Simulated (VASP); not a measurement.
LiAg:

```
CELL_PARAMETERS angstrom
3.16800 0.00000 0.00000
0.00000 3.16800 0.00000
0.00000 0.00000 3.16800
ATOMIC_POSITIONS crystal
Ag 0.50000 0.50000 0.50000
Li 0.00000 0.00000 0.00000
```

| Property | Result |
| --- | --- |
| Program | VASP 6.6.1 |
| Task | single point |
| Functional | PBE |
| Potentials or basis | VASP PAW PBE potentials, release 64 (Ag, Li_sv) |
| Cutoff | 520 eV |
| k mesh | 8 × 8 × 8 |
| Occupations | fermi-dirac, width 0.05 eV |
| Spin | no spin polarisation |

On this cell: largest force zero by symmetry; band gap on the k mesh none (metal or under the smearing width).

The same run follows on a disturbed copy (atoms moved at random, drawn with an rms of 0.05 Å):

```xyz
2
Lattice="3.1680 0.0000 0.0000 0.0000 3.1680 0.0000 0.0000 0.0000 3.1680" Properties=species:S:1:pos:R:3 pbc="T T T"
Ag    1.5426    1.5921    1.5563
Li    0.0593    0.0257    0.0669
```

Question: What does the disturbed cell give?

Answer: The energy (extrapolated to zero smearing) moves by +11.6 meV/atom; largest force 0.337 eV/Å; band gap on the k mesh none (metal or under the smearing width).

Forces on the atoms (eV/Å):
```
Ag   0.243  0.043  0.229
Li  -0.243 -0.043 -0.229
```

Of two timed runs behind this (PBE single point; inputs of 2 atoms), the shorter took 14 s of wall time and the longer 95 s, on one MPI rank of AMD EPYC 7R13 (Zen 3). Launch command: `mpirun -np 1 vasp_std > vasp.out`. The hosts were shared with other jobs.
